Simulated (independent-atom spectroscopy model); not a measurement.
Simulated ion backscattering from a thin film (Rutherford cross sections with L'Ecuyer screening, mean atomic weights, no energy loss or resonances); ideal resolution, and atoms about as light as the ion give no peak. Conditions: 1 MeV ⁴He ions, scattering angle 170°.

Question: Which composition gives this spectrum?

```
energy (keV)  relative intensity
         428                17.4
         665                13.8
         878               100.0
```

In this model the signal per atom, relative to the largest, is 0.0290 for the peak at 428, 0.138 for the peak at 665, 1.00 for the peak at 878.

A. K₂SbF₁₂
B. KSb₄F₁₃
C. K₂SbF₅
D. KSbF₆

Answer: D. Assignments: 428 F, 665 K, 878 Sb. Intensity over signal per atom gives F 17.4/0.0290 ≈ 600, K 13.8/0.138 ≈ 100, Sb 100.0/1.00 ≈ 100, in the ratio 6 : 1 : 1.
